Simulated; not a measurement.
## What is wrong with this input? (BePd)

The input below was meant for crystalline BePd, with PBE, plane waves and PAW.

```yaml
crystal:
  lattice:
    - [2.813, 0.0, 0.0]
    - [0.0, 2.813, 0.0]
    - [0.0, 0.0, 2.813]
  atoms:
    - { symbol: Be, position: [0.0, 0.0, 0.0] }
    - { symbol: Pd, position: [0.5, 0.5, 0.5] }
basis:
  ecutwfc: 420
kpoints:
  mp_grid: { grid: [14, 14, 14] }
hamiltonian:
  xc: pbe
scf:
  occupations: { method: gaussian, width: 0.1 }
  max_iter: 2
  convergence: { accept_max_iter: true }
  initial_density: { chi_scale: 0, normalization: atom }
output:
  forces: true
  stress: true
  eigenvalues: true
```

The program printed (HF is the Harris–Foulkes energy, dr2 the density residual in eV):

```text
Warning: output.stress: scf.convergence.accept_max_iter lets an SCF close with its threshold on dr2 unmet. What such a close leaves in the stress no threshold then bounds, and a free energy that looks settled does not show it. To mend it, remove scf.convergence.accept_max_iter
Pseudopotential: Be, paw, valence charge 2, recommended cutoff 420 eV (normal)
Pseudopotential: Pd, paw, valence charge 18, recommended cutoff 420 eV (normal)
Crystal: 2 atoms, lattice volume = 22.259 Å³
Basis set: ecut = 420 eV, 461 PW (Γ), exchange–correlation on 40×40×40 points (8 copies of the dense FFT grid, shifted against one another)
Bands: 14, of which v1, the nominal top of the filled ones, is band 10 counted from 1 (9 counted from 0)
Symmetry: 48 space group operations
Space group: Pm-3m (ITA 221), of the structure as read, at distance tolerance 2.8e-5 Å
k-points: 120 of 2744
Initial density: superposition of atomic densities
SCF iter   1: HF=-7069.891132 eV  Δρ=2.26e-1  dr2=1.49e1
SCF iter   2: F=-7063.202389 eV  HF=-7067.979855 eV  Δρ=1.35e-1  dr2=5.63e0
stopped at the declared iteration budget: scf.max_iter = 2 spent with dr2 = 5.6e0 eV against the standard gate 1.0e-7 eV (scf.convergence.accept_max_iter; the run is reported unconverged — every observable carries the unconverged density's error)
SCF 1 stopped at its iteration budget after 2 iterations (unconverged): F = -7063.202389 eV  dr2 = 5.63e0
SCF stopped at the declared iteration budget after 2 iterations (unconverged)
Free energy (F): -7063.202389 eV
E sigma→0 (E₀):  -7063.200711 eV
Entropy (-TS):   -0.003356 eV (-1.678 meV/atom)
Fermi energy:    18.223142 eV
--- Forces (eV/Å), atoms counted from 1 ---
  atom   1  Be    -0.00000000    -0.00000000     0.00000000
  atom   2  Pd    -0.00000000     0.00000000     0.00000000
--- Stress (GPa, compression-positive) ---
       10.081083       0.000000       0.000000
        0.000000      10.081083       0.000000
        0.000000       0.000000      10.081083
  P = ⅓ Tr σ = 10.0811 GPa (100.811 kbar)
```

Problem. What is wrong, and how is it cured?

Solution. The fault is an unconverged density accepted at the iteration limit. The numbers come from a density that isn't self-consistent. The cure is a higher limit and no acceptance.

The change to the input (which also takes the starting density of the reference run):

```diff
 scf:
-  max_iter: 2
-  convergence: { accept_max_iter: true }
-  initial_density: { chi_scale: 0, normalization: atom }
```

With the mended input the run converges and gives a pressure of 3.01 GPa, no gap.

Time and hardware: of two timed runs behind this (inputs of 2 atoms; 1 unconverged or failed), the shorter lasted 1.4 s of wall time and the longer 1.8 s, on 2 threads (processor not recorded). The program was a development build.
